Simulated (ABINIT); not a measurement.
# HgSe (F-43m) in ABINIT: settings compared

Aim: see how the results for HgSe move with the level of theory and the settings. Levels: LDA-PZ, HCTH407, LDA. Tasks: band structure.

All numbers are computed with ABINIT 10.8.3 (patched build); they aren't measurements. Logs are shortened: lines on timing, memory, paths and dates and some standing lists are left out, and cuts for length are marked. The log counts tension as positive stress, the text compression.

## 1. The structure

It takes space group F-43m (No. 216, cubic). The conventional cell has a = 6.078 Å, b = 6.078 Å, c = 6.078 Å, α = 90.00°, β = 90.00°, γ = 90.00°. Hg (site symmetry -43m) has 4 Se at 2.63 Å as nearest neighbours. Around Se (site symmetry -43m) lie 4 Hg at 2.63 Å.

## 2. Band structure, LDA-PZ

Input file run.abi:

```
# Datasets: ground state, then fixed potential
ndtset 2

# Pseudopotentials
pp_dirpath "./"
pseudos "Hg.LDA_PW-JTH.xml, Se.LDA_PW-JTH.xml"

# Structure
acell 3*1.0 Angstrom
rprim
     0.0000000000     3.0390000000     3.0390000000
     3.0390000000     0.0000000000     3.0390000000
     3.0390000000     3.0390000000     0.0000000000
ntypat 2
znucl 80 34
natom 2
typat 1 2
xred
     0.0000000000     0.0000000000     0.0000000000
     0.7500000000     0.7500000000     0.7500000000

# Plane-wave basis
ecut 20.0
pawecutdg 40.0

# Exchange and correlation
ixc 2

# Bands and occupations
occopt 3
tsmear 0.05 eV

# SCF cycle
nstep 100

# Output
iomode 3
prtwf 0
prteig 0
prtebands 0
prtden1 1
prtvha1 1
prtvclmb1 1
prtpot1 1

# Dataset 1
kptopt1 1
ngkpt1 8 8 8
nshiftk1 1
shiftk1 0.0 0.0 0.0
nband1 13
tolvrs1 1.0e-9

# Dataset 2: bands along G-X-W-K-G-L-U-W-L-K
iscf2 -2
getden2 1
nband2 17
nbdbuf2 2
tolwfr2 1.0e-12
kptopt2 -9
ndivsm2 8
prteig2 1
prtvol2 -3
kptbounds2
     0.0000000000     0.0000000000     0.0000000000
     0.5000000000     0.0000000000     0.5000000000
     0.5000000000     0.2500000000     0.7500000000
     0.3750000000     0.3750000000     0.7500000000
     0.0000000000     0.0000000000     0.0000000000
     0.5000000000     0.5000000000     0.5000000000
     0.6250000000     0.2500000000     0.6250000000
     0.5000000000     0.2500000000     0.7500000000
     0.5000000000     0.5000000000     0.5000000000
     0.3750000000     0.3750000000     0.7500000000
```

Potentials or basis: JTH PAW LDA v2.0.

On the command line:

```bash
$ abinit run.abi > log 2>&1
```

run.abo:

```text
.Version 10.8.3 of ABINIT
 DATASET    1 : space group F-4 3 m (#216); Bravais cF (face-center cubic)
================================================================================
 Values of the parameters that define the memory need for DATASET  1.
     intxc =       0    ionmov =       0      iscf =      17    lmnmax =      18
     lnmax =       6     mgfft =      36  mpssoang =       3    mqgrid =    3001
     natom =       2  nloc_mem =       2    nspden =       1   nspinor =       1
    nsppol =       1      nsym =      24    n1xccc =       1    ntypat =       2
    occopt =       3   xclevel =       1
       mpw =        1634          nfft =       46656          nkpt =          29
 PAW method is used; the additional fine FFT grid is defined by:
   mgfftf=        48    nfftf =    110592
================================================================================
================================================================================

 DATASET    2 : space group F-4 3 m (#216); Bravais cF (face-center cubic)
================================================================================
 Values of the parameters that define the memory need for DATASET  2.
     intxc =       0    ionmov =       0      iscf =      -2    lmnmax =      18
     lnmax =       6     mgfft =      36  mpssoang =       3    mqgrid =    3001
     natom =       2  nloc_mem =       2    nspden =       1   nspinor =       1
    nsppol =       1      nsym =      24    n1xccc =       1    ntypat =       2
    occopt =       3   xclevel =       1
       mpw =        1639          nfft =       46656          nkpt =         139
 PAW method is used; the additional fine FFT grid is defined by:
   mgfftf=        48    nfftf =    110592
================================================================================
================================================================================

--------------------------------------------------------------------------------
------------- Echo of variables that govern the present computation ------------
--------------------------------------------------------------------------------
 -outvars: echo values of preprocessed input variables --------
            acell      1.8897261259E+00  1.8897261259E+00  1.8897261259E+00 Bohr
              amu      2.00590000E+02  7.89600000E+01
             ecut      2.00000000E+01 Hartree
           getden1          0
           getden2          1
             iscf1         17
             iscf2         -2
              ixc           2
           jdtset        1    2
           kptopt1          1
           kptopt2         -9
         kptrlatt        8    0    0      0    8    0      0    0    8
          kptrlen1     6.49732442E+01
          kptrlen2     3.00000000E+01
            natom           2
            nband1         13
            nband2         17
           nbdbuf1          0
           nbdbuf2          2
           ndtset           2
           ndivsm1          0
           ndivsm2          8
            ngfft          36      36      36
          ngfftdg          48      48      48
             nkpt1         29
             nkpt2        139
            nstep         100
             nsym          24
           ntypat           2
           occopt           3
        pawecutdg      4.00000000E+01 Hartree
        prtebands           0
           prteig1          0
           prteig2          1
           prtpot1          1
           prtpot2          0
         prtvclmb1          1
         prtvclmb2          0
           prtvha1          1
           prtvha2          0
           prtvol1          0
           prtvol2         -3
            prtwf           0
            rprim      0.0000000000E+00  3.0390000000E+00  3.0390000000E+00
                       3.0390000000E+00  0.0000000000E+00  3.0390000000E+00
                       3.0390000000E+00  3.0390000000E+00  0.0000000000E+00
           shiftk1     0.00000000E+00  0.00000000E+00  0.00000000E+00
           shiftk2     5.00000000E-01  5.00000000E-01  5.00000000E-01
          spgroup         216
           tolvrs1     1.00000000E-09
           tolvrs2     0.00000000E+00
           tolwfr1     0.00000000E+00
           tolwfr2     1.00000000E-12
[... 284 lines left out ...]
  e.g. ecut=   24.239610 Hartrees makes boxcut=2

 Fine grid specifications (used for densities):

 getcut: wavevector=  0.0000  0.0000  0.0000  ngfft=  48  48  48
         ecut(hartree)=     40.000   => boxcut(ratio)=   2.07588
--------------------------------------------------------------------------------

================================================================================
 Non-SCF case, kpt    1 (  0.00000  0.00000  0.00000), residuals and eigenvalues=
  8.28E-13  6.09E-13  6.57E-13  4.91E-13  9.90E-13  6.41E-13  3.19E-13  6.50E-13
  6.10E-13  1.95E-13  8.36E-13  7.19E-13  3.48E-13  5.69E-13  6.93E-13  8.63E-12
  4.12E-13
 -4.5663E-01 -2.2232E-01 -2.2232E-01 -2.2232E-01 -1.9464E-01 -1.9464E-01
 -1.1276E-03  4.1551E-02  4.1551E-02  4.1551E-02  2.3954E-01  2.3954E-01
  2.3954E-01  3.4472E-01  4.6092E-01  4.6092E-01  4.7361E-01
 Non-SCF case, kpt    2 (  0.02174  0.00000  0.02174), residuals and eigenvalues=
  4.95E-13  6.68E-13  6.13E-13  6.55E-13  6.02E-13  5.77E-13  8.56E-13  2.14E-13
  9.18E-13  3.38E-13  4.27E-13  6.64E-13  8.63E-13  5.46E-13  1.00E-12  6.71E-10
  3.95E-10
[... 948 lines left out ...]
 Non-SCF case, kpt  138 (  0.38393  0.38393  0.73214), residuals and eigenvalues=
  9.34E-13  8.02E-13  6.94E-13  3.86E-13  9.45E-13  4.73E-13  4.21E-13  5.14E-13
  9.44E-13  8.26E-13  6.63E-13  7.80E-13  7.12E-13  7.05E-13  9.38E-13  2.19E-09
  1.18E-06
 -4.3355E-01 -2.1409E-01 -2.0735E-01 -2.0011E-01 -1.9278E-01 -1.7610E-01
 -1.5430E-01 -6.7395E-02 -2.6439E-02  1.4442E-01  2.0590E-01  3.2081E-01
  3.3581E-01  3.4635E-01  4.5856E-01  5.3645E-01  5.7658E-01
 Non-SCF case, kpt  139 (  0.37500  0.37500  0.75000), residuals and eigenvalues=
  7.24E-13  4.48E-13  6.08E-13  6.83E-13  7.57E-13  7.46E-13  6.62E-13  8.68E-13
  4.94E-13  6.35E-13  4.35E-13  6.98E-13  9.33E-13  6.43E-13  6.92E-13  8.83E-12
  9.07E-06
 -4.3334E-01 -2.1416E-01 -2.0683E-01 -2.0073E-01 -1.9255E-01 -1.7546E-01
 -1.5466E-01 -6.6967E-02 -2.8700E-02  1.4446E-01  2.0106E-01  3.2630E-01
  3.4109E-01  3.4455E-01  4.6284E-01  5.3720E-01  5.6960E-01

--- !ResultsGS
iteration_state: {dtset: 2, }
comment   : Summary of ground state results
lattice_vectors:
- [  0.0000000,   5.7428777,   5.7428777, ]
- [  5.7428777,   0.0000000,   5.7428777, ]
- [  5.7428777,   5.7428777,   0.0000000, ]
lattice_lengths: [   8.12166,    8.12166,    8.12166, ]
lattice_angles: [ 60.000,  60.000,  60.000, ] # degrees, (23, 13, 12)
lattice_volume:   3.7880761E+02
convergence: {deltae:  0.000E+00, res2:  0.000E+00, residm:  1.000E-12, diffor:  0.000E+00, }
etotal    :  -5.20739275E+01
entropy   :   0.00000000E+00
fermie    :   4.35431340E-02
cartesian_stress_tensor: null
pressure_GPa: null
xred      :
- [  0.0000E+00,   0.0000E+00,   0.0000E+00, Hg]
- [  7.5000E-01,   7.5000E-01,   7.5000E-01, Se]
cartesian_forces: null
force_length_stats: {min: null, max: null, mean: null, }
...

 Integrated electronic density in atomic spheres:
 ------------------------------------------------
 Atom  Sphere_radius  Integrated_density
    1        2.40020          9.97883129
    2        2.21132          3.90179354

================================================================================

 ----iterations are completed or convergence reached----

 Mean square residual over all n,k,spin=   68.179E-14; max=  99.995E-14
 reduced coordinates (array xred) for    2 atoms
       0.000000000000      0.000000000000      0.000000000000
       0.750000000000      0.750000000000      0.750000000000

 cartesian coordinates (angstrom) at end:
    1      0.00000000000000     0.00000000000000     0.00000000000000
    2      4.55850000000000     4.55850000000000     4.55850000000000
 length scales=  1.889726125908  1.889726125908  1.889726125908 bohr
              =  1.000000000000  1.000000000000  1.000000000000 angstroms
 Eigenvalues (hartree) for nkpt= 139  k points:
 kpt#   1, nband= 17, wtk=  1.00000, kpt=  0.0000  0.0000  0.0000 (reduced coord)
  -0.45663   -0.22232   -0.22232   -0.22232   -0.19464   -0.19464   -0.00113    0.04155
   0.04155    0.04155    0.23954    0.23954    0.23954    0.34472    0.46092    0.46092
   0.47361
 kpt#   2, nband= 17, wtk=  1.00000, kpt=  0.0217  0.0000  0.0217 (reduced coord)
  -0.45653   -0.22233   -0.22225   -0.22225   -0.19468   -0.19462   -0.00288    0.04102
   0.04102    0.04342    0.23798    0.24017    0.24017    0.34691    0.45074    0.46097
   0.47422
 kpt#   3, nband= 17, wtk=  1.00000, kpt=  0.0435  0.0000  0.0435 (reduced coord)
  -0.45622   -0.22236   -0.22205   -0.22205   -0.19477   -0.19456   -0.00745    0.03947
   0.03947    0.04831    0.23365    0.24205    0.24205    0.35310    0.43547    0.46112
   0.47607
 kpt#   4, nband= 17, wtk=  1.00000, kpt=  0.0652  0.0000  0.0652 (reduced coord)
  -0.45570   -0.22240   -0.22171   -0.22171   -0.19492   -0.19447   -0.01364    0.03696
   0.03696    0.05500    0.22738    0.24510    0.24510    0.36240    0.41999    0.46137
   0.47914
 kpt#   5, nband= 17, wtk=  1.00000, kpt=  0.0870  0.0000  0.0870 (reduced coord)
[... 525 lines left out ...]
  -0.02089    0.14239    0.21452    0.30524    0.32284    0.36056    0.45416    0.51989
   0.56047
 kpt# 137, nband= 17, wtk=  1.00000, kpt=  0.3929  0.3929  0.7143 (reduced coord)
  -0.43387   -0.21409   -0.20802   -0.19954   -0.19296   -0.17719   -0.15367   -0.06643
  -0.02381    0.14382    0.21038    0.31268    0.32965    0.35266    0.45568    0.53057
   0.57171
 kpt# 138, nband= 17, wtk=  1.00000, kpt=  0.3839  0.3839  0.7321 (reduced coord)
  -0.43355   -0.21409   -0.20735   -0.20011   -0.19278   -0.17610   -0.15430   -0.06739
  -0.02644    0.14442    0.20590    0.32081    0.33581    0.34635    0.45856    0.53645
   0.57658
 kpt# 139, nband= 17, wtk=  1.00000, kpt=  0.3750  0.3750  0.7500 (reduced coord)
  -0.43334   -0.21416   -0.20683   -0.20073   -0.19255   -0.17546   -0.15466   -0.06697
  -0.02870    0.14446    0.20106    0.32630    0.34109    0.34455    0.46284    0.53720
   0.56960

== END DATASET(S) ==============================================================
================================================================================

 -outvars: echo values of variables after computation  --------
            acell      1.8897261259E+00  1.8897261259E+00  1.8897261259E+00 Bohr
           etotal1    -5.2073927508E+01
            fcart1    -0.0000000000E+00 -0.0000000000E+00 -0.0000000000E+00
                      -0.0000000000E+00 -0.0000000000E+00 -0.0000000000E+00
            rprim      0.0000000000E+00  3.0390000000E+00  3.0390000000E+00
                       3.0390000000E+00  0.0000000000E+00  3.0390000000E+00
                       3.0390000000E+00  3.0390000000E+00  0.0000000000E+00
           strten1     9.4231089997E-06  9.4231089997E-06  9.4231089997E-06
                       0.0000000000E+00  0.0000000000E+00  0.0000000000E+00
           xangst      0.0000000000E+00  0.0000000000E+00  0.0000000000E+00
                       4.5585000000E+00  4.5585000000E+00  4.5585000000E+00
             xred      0.0000000000E+00  0.0000000000E+00  0.0000000000E+00
                       7.5000000000E-01  7.5000000000E-01  7.5000000000E-01
 Calculation completed.
```

Run time: 2.7 min. Hardware: 1 thread of Arm Neoverse V2, shared host; peak memory 0.15 GiB.

What came out:

```
Free energy                                           : -1417.0038 eV
Pressure                                              : -0.3 GPa
Band gap on the k mesh                                : none (metal or under the smearing width)
Valence electrons inside the program's atomic spheres : Hg 9.98; Se 3.90
```

Levels at the corners of the path, in eV from the Fermi level:
| point | band 5 | band 6 | band 7 | band 8 | band 9 | band 10 | band 11 | band 12 | band 13 | band 14 |
| --- | --- | --- | --- | --- | --- | --- | --- | --- | --- | --- |
| Γ | -6.48 | -6.48 | -1.22 | -0.05 | -0.05 | -0.05 | 5.33 | 5.33 | 5.33 | 8.20 |
| X | -6.36 | -6.12 | -5.22 | -2.39 | -2.39 | 2.61 | 2.74 | 8.18 | 9.66 | 9.66 |
| W | -6.54 | -5.86 | -5.44 | -2.86 | -2.52 | 3.49 | 4.93 | 5.88 | 7.22 | 10.01 |
| K | -6.42 | -5.96 | -5.39 | -3.01 | -1.97 | 2.75 | 4.29 | 7.69 | 8.10 | 8.19 |
| Γ | -6.48 | -6.48 | -1.22 | -0.05 | -0.05 | -0.05 | 5.33 | 5.33 | 5.33 | 8.20 |
| L | -6.43 | -6.16 | -5.67 | -1.04 | -1.04 | 0.89 | 6.10 | 6.10 | 6.74 | 8.95 |
| U | -6.42 | -5.96 | -5.39 | -3.01 | -1.97 | 2.75 | 4.29 | 7.69 | 8.10 | 8.19 |
| W | -6.54 | -5.86 | -5.44 | -2.86 | -2.52 | 3.49 | 4.93 | 5.88 | 7.22 | 10.01 |
| L | -6.43 | -6.16 | -5.67 | -1.04 | -1.04 | 0.89 | 6.10 | 6.10 | 6.74 | 8.95 |
| K | -6.42 | -5.96 | -5.39 | -3.01 | -1.97 | 2.75 | 4.29 | 7.69 | 8.10 | 8.19 |

Caveat: spin-orbit coupling is left out, which moves the levels of the heavy elements.

(Part 1 of 2 ends here.)
